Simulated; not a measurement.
# Te2Mo (P2_1/m): further runs

The runs below take Te2Mo through single point, equation of state, with BLYP.

All numbers are computed with an electronic-structure code; they aren't measurements. Logs are shortened: lines on timing, memory, paths and dates and some standing lists are left out, and cuts for length are marked.

### 1 The structure

It takes space group P2_1/m (No. 11, monoclinic). The conventional cell has a = 6.330 Å, b = 3.469 Å, c = 13.860 Å, α = 90.00°, β = 93.92°, γ = 90.00°. Te (site symmetry m) has 3 Mo at 2.79 to 2.81 Å as nearest neighbours. Te (site symmetry m) has 3 Mo at 2.70 Å as nearest neighbours. Te (site symmetry m) is surrounded by 3 Mo at 2.79 to 2.82 Å. Around Te (site symmetry m) lie 3 Mo at 2.70 to 2.71 Å. Around Mo (site symmetry m) lie 6 Te at 2.70 to 2.82 Å and 2 Mo at 2.89 Å. Around Mo (site symmetry m) lie 6 Te at 2.70 to 2.81 Å and 2 Mo at 2.90 Å.

### 2 Single point, BLYP, 23.78 Å³/atom (volume scaled by 0.94)

input.yaml

```yaml
crystal:
  lattice:
    - [6.2007800682, 0.0, 0.0]
    - [0.0, 3.3981842111, 0.0]
    - [-0.9274669445, 0.0, 13.5453481849]
  atoms:
    - { symbol: Te, position: [0.9437, 0.75, 0.6045] }
    - { symbol: Te, position: [0.0563, 0.25, 0.3955] }
    - { symbol: Te, position: [0.903, 0.25, 0.8514] }
    - { symbol: Te, position: [0.097, 0.75, 0.1486] }
    - { symbol: Te, position: [0.4112, 0.75, 0.8955] }
    - { symbol: Te, position: [0.5888, 0.25, 0.1045] }
    - { symbol: Te, position: [0.4432, 0.25, 0.6484] }
    - { symbol: Te, position: [0.5568, 0.75, 0.3516] }
    - { symbol: Mo, position: [0.8167, 0.75, 0.9926] }
    - { symbol: Mo, position: [0.1833, 0.25, 0.0074] }
    - { symbol: Mo, position: [0.6819, 0.25, 0.4934] }
    - { symbol: Mo, position: [0.3181, 0.75, 0.5066] }
hamiltonian:
  xc: blyp
  pseudopotentials: { kind: paw }
kpoints:
  mp_grid: { grid: [4, 8, 2] }
scf:
  occupations: { method: fermi_dirac, width: 0.05 }
output:
  forces: true
  stress: true
  eigenvalues: true
```

Potentials or basis: built-in PAW.

Launch:

```
$ dft run input.yaml --threads 2 --pin off --max-ram 5120MiB --backend cpu --events-out ev --progress --plain --runs-dir out
```

Standard output:

```text
Warning: RAYON_NUM_THREADS=2 ignored (pool sized by the plan → 2); use --threads N
Engine: dft, x86_64-unknown-linux-gnu
Pseudopotentials: kind: paw
Pseudopotential: Te, paw, valence charge 16, recommended cutoff 420 eV (normal), Te.paw
Pseudopotential: Mo, paw, valence charge 14, recommended cutoff 420 eV (normal), Mo.paw
Functional definition: BLYP
  parameter beta = 0.0042
  parameter a = 0.04918
  parameter b = 0.132
  parameter c = 0.2533
  parameter d = 0.349
  exchange = b88_x(beta = beta)
  correlation = lyp_c(a = a, b = b, c = c, d = d)
Crystal: 12 atoms, lattice volume = 285.419 Å³
Basis set: ecut = 420 eV, 5599 PW (Γ), exchange–correlation on 90×48×192 points (8 copies of the dense FFT grid, shifted against one another)
Bands: 111, of which v1, the nominal top of the filled ones, is band 92 counted from 1 (91 counted from 0)
Symmetry: 4 space group operations
Space group: P21/m (ITA 11), of the structure as read, at distance tolerance 6.6e-5 Å
k-points: 30 of 64
Non-local potential: Te, projectors of the file, l = 0: 2, l = 1: 2, l = 2: 2, l = 3: 2
Non-local potential: Mo, projectors of the file, l = 0: 3, l = 1: 2, l = 2: 2, l = 3: 1
PAW form: soft (Blöchl's): semilocal exchange-correlation on the pseudo side does not see the compensation charge
PAW frozen core: Te, regenerated for the run's functional, and the local potential with it (the file was generated under x = pbe(κ = 0.804, μ = 0.2195149727645171), c = pbe(β = 0.06672455060314922))
PAW frozen core: Mo, regenerated for the run's functional, and the local potential with it (the file was generated under x = pbe(κ = 0.804, μ = 0.2195149727645171), c = pbe(β = 0.06672455060314922))
PAW one-centre angular grid: Te, 590 points (default); XC on 64 Gauss nodes
PAW one-centre angular grid: Mo, 590 points (default); XC on 64 Gauss nodes
Initial density: superposition of atomic densities (neutral atoms: chi_scale 0, normalization atom), corrected by the library's trained network
Initial wavefunctions: pseudopotential atomic-orbital guess
Functional: x = b88, c = lyp
SCF iter   1: F=—  HF=-75853.910046 eV  |F-HF|=—  |Δ(HF+E_count)|=         —  Δρ=8.64e-3  dr2=2.11e-1  ethr=1.77e-3  ⟨swp⟩=6.1  Hψ=12107  notcnv=0  defer=35
preconditioner: auto → LDOS  [metal: Δε(μ)=0.014 eV  Ē_g=7.559 eV  σ=0.050 eV  W_gap=0.07  n_scr=80 (ndim 8)  ℏωp=18.7 eV  f_vac=0.020  D(μ)=4.15/eV (n_scr^D=16)  β→1.0]
SCF iter   2: F=—  HF=-75853.881500 eV  |F-HF|=—  |Δ(HF+E_count)|=   2.85e-2  Δρ=2.69e-3  dr2=3.91e-2  ethr=1.14e-4  ⟨swp⟩=2.4  Hψ=5776  notcnv=0  defer=233
SCF iter   3: F=—  HF=-75853.874201 eV  |F-HF|=—  |Δ(HF+E_count)|=   7.30e-3  Δρ=1.20e-3  dr2=1.33e-2  ethr=2.12e-5  ⟨swp⟩=2.0  Hψ=6194  notcnv=0  defer=233
SCF iter   4: F=—  HF=-75853.871569 eV  |F-HF|=—  |Δ(HF+E_count)|=   2.63e-3  Δρ=3.99e-4  dr2=5.05e-4  ethr=7.21e-6  ⟨swp⟩=2.0  Hψ=5388  notcnv=0  defer=233
SCF iter   5: F=—  HF=-75853.871376 eV  |F-HF|=—  |Δ(HF+E_count)|=   1.93e-4  Δρ=8.63e-5  dr2=3.43e-5  ethr=2.75e-7  ⟨swp⟩=2.0  Hψ=5864  notcnv=0  defer=233
SCF iter   6: F=—  HF=-75853.871479 eV  |F-HF|=—  |Δ(HF+E_count)|=   1.02e-4  Δρ=3.01e-5  dr2=2.79e-6  ethr=1.86e-8  ⟨swp⟩=2.0  Hψ=5601  notcnv=0  defer=233
SCF iter   7: F=—  HF=-75853.871479 eV  |F-HF|=—  |Δ(HF+E_count)|=   6.65e-7  Δρ=7.11e-6  dr2=1.62e-7  ethr=1.51e-9  ⟨swp⟩=2.0  Hψ=5673  notcnv=0  defer=233
SCF iter   8: F=-75853.871479 eV  HF=-75853.871479 eV  |F-HF|=3.04e-9  |Δ(HF+E_count)|=   6.87e-8  Δρ=2.45e-6  dr2=1.78e-8  ethr=5.43e-11  ⟨swp⟩=11.9  Hψ=15114  notcnv=0
SCF 1 converged in 8 iterations: F = -75853.871479 eV  dr2 = 1.78e-8
SCF converged after 8 iterations
Free energy (F): -75853.871479 eV
Harris-Foulkes:  -75853.871479 eV  (|F-HF|=3.04e-9)
Internal energy: -75853.837631 eV  (E = F + TS)
E sigma→0 (E₀):  -75853.854555 eV
Entropy (-TS):   -0.033849 eV (-2.821 meV/atom)
Fermi energy:    14.071806 eV
--- Per-component energies (eV) ---
  E_band       = -2054.848977
  E_kinetic    = 3253.785251
  E_local      = -14650.846023  (includes V_loc(G=0)·N_el)
  E_nonlocal   = -1918.204848
  E_hartree    = 8294.365822
  E_xc         = -1713.677273
  E_vxc        = -1728.266205  (∫ρ·V_xc dr)
  E_paw        = -50326.678801  (= ΣΔE_a)
  E_vpaw       = -3600.047460  (= ΣTr[D̂ρ^β])
  E_aug_tail   = -0.001538  (compensation charges beyond the density's cutoff)
  E_ewald      = -18792.713248
  E_core_change = 0.133026  (= ΣΔE_core)
  E_smearing   = -0.033849  (= −TS)
  E_closure    = 0.000000  (closes the sum)
  Σ components = -75853.871479   (vs F -75853.871479, Δ=0.00e0)
--- Forces (eV/Å), atoms counted from 1 ---
  atom   1  Te     0.13680387     0.00000000     1.01120756
  atom   2  Te    -0.13680387     0.00000000    -1.01120756
  atom   3  Te    -0.03483361     0.00000000    -1.53951644
  atom   4  Te     0.03483361     0.00000000     1.53951644
  atom   5  Te     0.09561829     0.00000000    -0.95457062
  atom   6  Te    -0.09561829     0.00000000     0.95457062
  atom   7  Te    -0.08119817     0.00000000     1.49137799
  atom   8  Te     0.08119817     0.00000000    -1.49137799
  atom   9  Mo    -0.22776992     0.00000000     0.07596283
  atom  10  Mo     0.22776992     0.00000000    -0.07596283
  atom  11  Mo     0.09331629     0.00000000     0.11566005
  atom  12  Mo    -0.09331629     0.00000000    -0.11566005
  max |Σ_I F_I| component: 5.55e-17 eV/Å
--- Stress (GPa, compression-positive) ---
       17.126321       0.000000       0.084161
        0.000000      16.840221       0.000000
        0.084161       0.000000      16.046367
  P = ⅓ Tr σ = 16.6710 GPa (166.710 kbar)
--- Band table (eV; the first three rows and the last of 30) ---
  k-point 0: bands = ["-47.0043", "-46.9797", "-46.9310", "-46.9046", "-23.0082", "-22.9964", "-22.9890", "-22.9873", "-22.9757", "-22.9628", "-22.9572", "-22.9534", "-22.9520", "-22.9500", "-22.9460", "-22.9272", "-22.9243", "-22.9216", "-22.9177", "-22.9164", "-22.9128", "-22.8999", "-22.8941", "-22.8940", "-22.8873", "-22.8833", "-22.8804", "-22.8776", "-22.8609", "-22.8554", "-22.8469", "-22.8425", "-22.8401", "-22.8312", "-22.8087", "-22.8063", "-22.7985", "-22.7911", "-22.7872", "-22.7828", "-22.7693", "-22.7586", "-22.7480", "-22.7432", "-21.3027", "-21.2804", "-21.1782", "-21.1749", "-21.1534", "-21.1512", "-20.9999", "-20.9888", "-20.9716", "-20.9609", "-20.8195", "-20.7913", "0.4413", "0.7907", "1.4315", "2.0181", "2.4639", "2.6211", "2.6760", "2.8949", "7.8361", "8.0565", "8.1662", "8.7273", "9.2109", "9.4159", "9.5804", "9.7812", "10.4392", "11.2822", "11.3171", "11.3698", "11.3800", "11.4126", "11.6430", "11.9100", "12.1045", "12.1251", "12.5790", "12.7214", "13.0931", "13.2754", "13.3753", "13.5466", "13.6114", "13.9455", "14.1752", "14.2257", "14.5191", "14.7998", "15.0200", "15.1196", "15.2285", "15.9928", "16.1940", "16.2464", "16.4438", "16.9396", "17.2181", "17.2549", "17.4254", "17.5933", "17.7404", "17.9153", "18.9064", "19.0718", "19.4954"]
  k-point 1: bands = ["-47.0043", "-46.9797", "-46.9310", "-46.9046", "-23.0082", "-22.9964", "-22.9890", "-22.9873", "-22.9757", "-22.9629", "-22.9572", "-22.9534", "-22.9520", "-22.9500", "-22.9460", "-22.9273", "-22.9243", "-22.9216", "-22.9177", "-22.9165", "-22.9128", "-22.8999", "-22.8941", "-22.8939", "-22.8872", "-22.8833", "-22.8804", "-22.8776", "-22.8609", "-22.8554", "-22.8469", "-22.8425", "-22.8401", "-22.8312", "-22.8087", "-22.8063", "-22.7985", "-22.7911", "-22.7872", "-22.7828", "-22.7693", "-22.7586", "-22.7480", "-22.7432", "-21.3027", "-21.2804", "-21.1782", "-21.1749", "-21.1534", "-21.1512", "-20.9999", "-20.9888", "-20.9716", "-20.9609", "-20.8195", "-20.7913", "0.5584", "0.5945", "1.7491", "1.7764", "2.4774", "2.4866", "2.8377", "2.8531", "7.9469", "7.9976", "8.4782", "8.5240", "8.9359", "9.0531", "9.7616", "9.9756", "10.8902", "11.0416", "11.3185", "11.3387", "11.3756", "11.4077", "11.6975", "11.7485", "12.0628", "12.2466", "12.5314", "12.6479", "13.2186", "13.2587", "13.3084", "13.3590", "14.0140", "14.0583", "14.0666", "14.0697", "14.5367", "14.6650", "15.0398", "15.1035", "15.6357", "15.8759", "16.2468", "16.2937", "16.3080", "16.3314", "17.5166", "17.5215", "17.5527", "17.5867", "17.6430", "17.6475", "19.0694", "19.2887", "19.5031"]
  k-point 2: bands = ["-47.0004", "-46.9757", "-46.9327", "-46.9063", "-23.0054", "-22.9933", "-22.9902", "-22.9871", "-22.9727", "-22.9589", "-22.9584", "-22.9555", "-22.9521", "-22.9520", "-22.9449", "-22.9276", "-22.9255", "-22.9226", "-22.9187", "-22.9184", "-22.9116", "-22.8956", "-22.8943", "-22.8898", "-22.8883", "-22.8842", "-22.8822", "-22.8798", "-22.8566", "-22.8513", "-22.8477", "-22.8444", "-22.8424", "-22.8335", "-22.8085", "-22.8071", "-22.7987", "-22.7934", "-22.7868", "-22.7823", "-22.7691", "-22.7588", "-22.7475", "-22.7427", "-21.2966", "-21.2746", "-21.2014", "-21.1778", "-21.1658", "-21.1409", "-21.0221", "-20.9946", "-20.9786", "-20.9499", "-20.8200", "-20.7916", "0.6302", "0.9783", "1.5577", "2.1249", "2.5553", "2.7477", "2.7514", "3.0109", "8.0263", "8.2492", "8.3434", "8.8266", "9.2452", "9.6268", "9.6988", "9.7593", "10.3294", "10.8505", "10.9611", "11.0980", "11.2812", "11.5278", "11.6629", "11.6830", "12.0675", "12.1378", "12.1587", "12.5870", "12.7925", "13.0433", "13.1007", "13.1167", "13.4260", "13.7905", "13.8023", "13.9409", "14.0574", "14.3673", "15.2698", "15.4240", "15.4403", "15.9068", "16.0876", "16.0990", "16.2978", "16.3883", "16.5384", "16.7357", "16.9662", "17.4384", "17.4696", "17.6460", "19.1488", "19.2381", "20.2095"]
  k-point 29: bands = ["-46.9600", "-46.9600", "-46.9344", "-46.9344", "-23.0095", "-23.0095", "-22.9742", "-22.9742", "-22.9688", "-22.9688", "-22.9642", "-22.9642", "-22.9366", "-22.9366", "-22.9346", "-22.9346", "-22.9308", "-22.9308", "-22.9228", "-22.9228", "-22.9011", "-22.9011", "-22.8912", "-22.8912", "-22.8880", "-22.8880", "-22.8661", "-22.8661", "-22.8536", "-22.8536", "-22.8489", "-22.8489", "-22.8274", "-22.8274", "-22.8086", "-22.8086", "-22.8030", "-22.8030", "-22.7820", "-22.7820", "-22.7633", "-22.7633", "-22.7425", "-22.7425", "-21.3390", "-21.3390", "-21.3163", "-21.3163", "-21.0754", "-21.0754", "-21.0493", "-21.0493", "-20.8889", "-20.8889", "-20.8600", "-20.8600", "2.7215", "2.7215", "2.8236", "2.8236", "3.1453", "3.1453", "3.2220", "3.2220", "7.8081", "7.8081", "7.8876", "7.8876", "8.8841", "8.8841", "9.0145", "9.0145", "10.2455", "10.2455", "10.4916", "10.4916", "11.2103", "11.2103", "11.3007", "11.3007", "11.5587", "11.5587", "11.6357", "11.6357", "12.0943", "12.0943", "12.1812", "12.1812", "12.9668", "12.9668", "13.0613", "13.0613", "15.1481", "15.1481", "15.1694", "15.1694", "15.8052", "15.8052", "15.9135", "15.9135", "16.3737", "16.3737", "16.5287", "16.5287", "17.5729", "17.5729", "17.7254", "17.7254", "18.8983", "18.8983", "19.0685"]
```

Run time: 21 s. Hardware: 2 threads of Intel Xeon Platinum 8488C (Sapphire Rapids), shared host; peak memory 1.1 GiB.

What came out:

| Item | Value |
| --- | --- |
| Free energy | -75853.8715 eV |
| Pressure | 16.7 GPa |
| Largest force | 1.540 eV/Å |
| Band gap on the k mesh | none (metal or under the smearing width) |

Caveat: the PAW data sets come from PBE, with cores solved anew for the run's functional, which leaves a small shift of forces and pressure; forces of over 1 eV/Å show positions far from the minimum, so gaps and moduli don't describe the material at rest.

### 3 Single point, BLYP, 24.29 Å³/atom (volume scaled by 0.96)

Edit input.yaml of step 2 so:

```diff
@@ -2,5 +2,5 @@
   lattice:
-    - [6.2007800682, 0.0, 0.0]
-    - [0.0, 3.3981842111, 0.0]
-    - [-0.9274669445, 0.0, 13.5453481849]
+    - [6.2444489722, 0.0, 0.0]
+    - [0.0, 3.4221158743, 0.0]
+    - [-0.9339986171, 0.0, 13.6407411037]
   atoms:
```

Potentials or basis: built-in PAW.

Launch:

```
$ dft run input.yaml --threads 2 --pin off --max-ram 5120MiB --backend cpu --events-out ev --progress --plain --runs-dir out
```

Run time: 22 s. Hardware: 2 threads of Intel Xeon Platinum 8488C (Sapphire Rapids), shared host; peak memory 1.2 GiB.

It converged, with:

- Free energy: -75854.4459 eV
- Pressure: 13.7 GPa
- Largest force: 1.166 eV/Å
- Band gap on the k mesh: none (metal or under the smearing width)

Caveat: the PAW data sets come from PBE, with cores solved anew for the run's functional, which leaves a small shift of forces and pressure; forces of over 1 eV/Å show positions far from the minimum, so gaps and moduli don't describe the material at rest.

### 4 Single point, BLYP, 24.80 Å³/atom (volume scaled by 0.98)

Edit input.yaml of step 3 so:

```diff
@@ -2,5 +2,5 @@
   lattice:
-    - [6.2444489722, 0.0, 0.0]
-    - [0.0, 3.4221158743, 0.0]
-    - [-0.9339986171, 0.0, 13.6407411037]
+    - [6.2875154984, 0.0, 0.0]
+    - [0.0, 3.4457174193, 0.0]
+    - [-0.9404401904, 0.0, 13.7348181532]
   atoms:
```

Launch:

```
$ dft run input.yaml --threads 2 --pin off --max-ram 5120MiB --backend cpu --events-out ev --progress --plain --runs-dir out
```

It took 22 s on 2 threads of Intel Xeon Platinum 8488C (Sapphire Rapids), shared host; peak memory 1.2 GiB.

It converged, with:

```
Free energy            : -75854.9130 eV
Pressure               : 11.0 GPa
Largest force          : 0.822 eV/Å
Band gap on the k mesh : none (metal or under the smearing width)
```

Caveat: the PAW data sets come from PBE, with cores solved anew for the run's functional, which leaves a small shift of forces and pressure.

### 5 Single point, BLYP, 25.30 Å³/atom

Edit input.yaml of step 4 so:

```diff
@@ -2,5 +2,5 @@
   lattice:
-    - [6.2875154984, 0.0, 0.0]
-    - [0.0, 3.4457174193, 0.0]
-    - [-0.9404401904, 0.0, 13.7348181532]
+    - [6.33, 0.0, 0.0]
+    - [0.0, 3.469, 0.0]
+    - [-0.9467947088, 0.0, 13.8276237937]
   atoms:
```

Launch:

```
$ dft run input.yaml --threads 2 --pin off --max-ram 5120MiB --backend cpu --events-out ev --progress --plain --runs-dir out
```

Wall time 21 s (2 threads of Intel Xeon Platinum 8488C (Sapphire Rapids), shared host); peak memory 1.2 GiB.

The run converged. Its results:

```
Free energy            : -75855.2836 eV
Pressure               : 8.6 GPa
Largest force          : 0.504 eV/Å
Band gap on the k mesh : none (metal or under the smearing width)
```

Caveat: the PAW data sets come from PBE, with cores solved anew for the run's functional, which leaves a small shift of forces and pressure.

### 6 Single point, BLYP, 25.81 Å³/atom (volume scaled by 1.02)

Edit input.yaml of step 5 so:

```diff
@@ -2,5 +2,5 @@
   lattice:
-    - [6.33, 0.0, 0.0]
-    - [0.0, 3.469, 0.0]
-    - [-0.9467947088, 0.0, 13.8276237937]
+    - [6.3719217515, 0.0, 0.0]
+    - [0.0, 3.4919741795, 0.0]
+    - [-0.9530650552, 0.0, 13.91920013]
   atoms:
```

Potentials or basis: built-in PAW.

Launch:

```
$ dft run input.yaml --threads 2 --pin off --max-ram 5120MiB --backend cpu --events-out ev --progress --plain --runs-dir out
```

Wall time 22 s (2 threads of Intel Xeon Platinum 8488C (Sapphire Rapids), shared host); peak memory 1.2 GiB.

The run converged. Its results:

```
Free energy            : -75855.5667 eV
Pressure               : 6.4 GPa
Largest force          : 0.251 eV/Å
Band gap on the k mesh : none (metal or under the smearing width)
```

Caveat: the PAW data sets come from PBE, with cores solved anew for the run's functional, which leaves a small shift of forces and pressure.

### 7 Single point, BLYP, 26.32 Å³/atom (volume scaled by 1.04)

Edit input.yaml of step 6 so:

```diff
@@ -2,5 +2,5 @@
   lattice:
-    - [6.3719217515, 0.0, 0.0]
-    - [0.0, 3.4919741795, 0.0]
-    - [-0.9530650552, 0.0, 13.91920013]
+    - [6.4132990262, 0.0, 0.0]
+    - [0.0, 3.5146499719, 0.0]
+    - [-0.9592539627, 0.0, 14.0095870791]
   atoms:
```

Launch:

```
$ dft run input.yaml --threads 2 --pin off --max-ram 5120MiB --backend cpu --events-out ev --progress --plain --runs-dir out
```

It took 22 s on 2 threads of Intel Xeon Platinum 8488C (Sapphire Rapids), shared host; peak memory 1.2 GiB.

The run converged. Its results:

| Quantity | Value |
| --- | --- |
| Free energy | -75855.7712 eV |
| Pressure | 4.4 GPa |
| Largest force | 0.237 eV/Å |
| Band gap on the k mesh | none (metal or under the smearing width) |

Caveat: the PAW data sets come from PBE, with cores solved anew for the run's functional, which leaves a small shift of forces and pressure.

### 8 Single point, BLYP, 26.82 Å³/atom (volume scaled by 1.06)

Edit input.yaml of step 7 so:

```diff
@@ -2,5 +2,5 @@
   lattice:
-    - [6.4132990262, 0.0, 0.0]
-    - [0.0, 3.5146499719, 0.0]
-    - [-0.9592539627, 0.0, 14.0095870791]
+    - [6.4541491659, 0.0, 0.0]
+    - [0.0, 3.537036881, 0.0]
+    - [-0.9653640253, 0.0, 14.0988225237]
   atoms:
@@ -29 +29,5 @@
   eigenvalues: true
+  write_density: true
+  write_potential: true
+  elf: true
+  volumetric_format: npy
```

Launch:

```
$ dft run input.yaml --threads 2 --pin off --max-ram 5120MiB --backend cpu --events-out ev --progress --plain --runs-dir out
```

Wall time 32 s (2 threads of Intel Xeon Platinum 8488C (Sapphire Rapids), shared host); peak memory 1.2 GiB.

It converged, with:

```
Free energy            : -75855.9047 eV
Pressure               : 2.6 GPa
Largest force          : 0.348 eV/Å
Band gap on the k mesh : none (metal or under the smearing width)
```

Caveat: this functional lacks dispersion, which binds the layers, so the pressure and a relaxed spacing across them are unreliable; the PAW data sets come from PBE, with cores solved anew for the run's functional, which leaves a small shift of forces and pressure.

### 9 Equation of state, BLYP

Potentials or basis: built-in PAW.

No new run: the results of the series are fitted here.

What came out:

* Equilibrium volume: 27.68 Å³/atom (rough: see the caveat)
* Bulk modulus at fixed shape and positions: 78 GPa (rough)

Energy against volume, from the lowest point:
```csv
volume (Å³/atom),energy (meV/atom)
23.785,169.43
24.291,121.56
24.797,82.63
25.303,51.76
25.809,28.16
26.315,11.12
26.821,0.00
```

Caveat: the potentials were made for another functional, which shifts forces and pressure; the minimum lies near or beyond the end of the volumes run; the cell was scaled at fixed shape and fractional positions, which overstates the stiffness of a crystal with free parameters, most of all of layers and chains.
